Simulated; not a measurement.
Runs of the program on AlAs. It takes space group F-43m (No. 216, cubic). The conventional cell has a = 5.661 Å, b = 5.661 Å, c = 5.661 Å, α = 90.00°, β = 90.00°, γ = 90.00°. Around As (site symmetry -43m) lie 4 Al at 2.45 Å. Al (site symmetry -43m) is surrounded by 4 As at 2.45 Å.

```tsv
task	level	potentials or basis	cell	k mesh	cutoff (eV)	smearing	points for each segment of the path	atoms under strain	gap on the mesh (eV)	pressure (GPa)
band structure	revPBE	built-in PAW	as given	8 × 8 × 8	420	fermi-dirac 0.05 eV	14	-	1.50	(a)
Born charges and dielectric tensor	r2SCAN	built-in PAW	as given	8 × 8 × 8	500	fixed	-	-	1.80	-
elastic constants	PBEsol	built-in PAW	as given	7 × 7 × 7	420	fixed	-	relaxed	1.44	(c)
single point	PBE	built-in PAW	as given	5 × 5 × 5	420	fermi-dirac 0.05 eV	-	-	(b)	2.7
band structure	PBE	PseudoDojo stringent (PBE files)	as given	8 × 8 × 8	1415	fermi-dirac 0.05 eV	14	-	1.44	2.6
relaxation of cell and atoms	PBEsol	built-in PAW	relaxed	8 × 8 × 8	420	fermi-dirac 0.05 eV	-	-	1.34	0.0
```

Alike in all rows: no spin polarisation.

**Question.** Fill in the values left out.

**Answer.** (a) 3.8; (b) 1.65; (c) 0.5.

Caveats: the PAW data sets come from PBE, with cores solved anew for the run's functional, which leaves a small shift of forces and pressure (some runs); odd divisions of the mesh miss points on the zone boundary, where band edges often lie, so the gap on the mesh can be too wide (some runs); the plane-wave basis is chosen anew once the cell has moved, so the energies of steps on either side of that aren't comparable (some runs).

A k mesh can miss the band edges, and the runs leave out spin-orbit coupling on As.

The runs don't all hold the same shells in valence.

Run times: 6 timed runs behind this (inputs of 2 atoms) took 0.43 to 42 s of wall time each (median 8.6 s), on 2 threads of Arm Neoverse V2. Among them: PBE single point, 0.43 s; PBEsol cell relaxation, 2.7 s; revPBE band structure, 3.9 s; PBEsol elastic-constant run, 13 s; PBE band structure, 17 s. The times give a sense of scale, and aren't a controlled comparison. The hosts were shared with other jobs. The program was a development build.
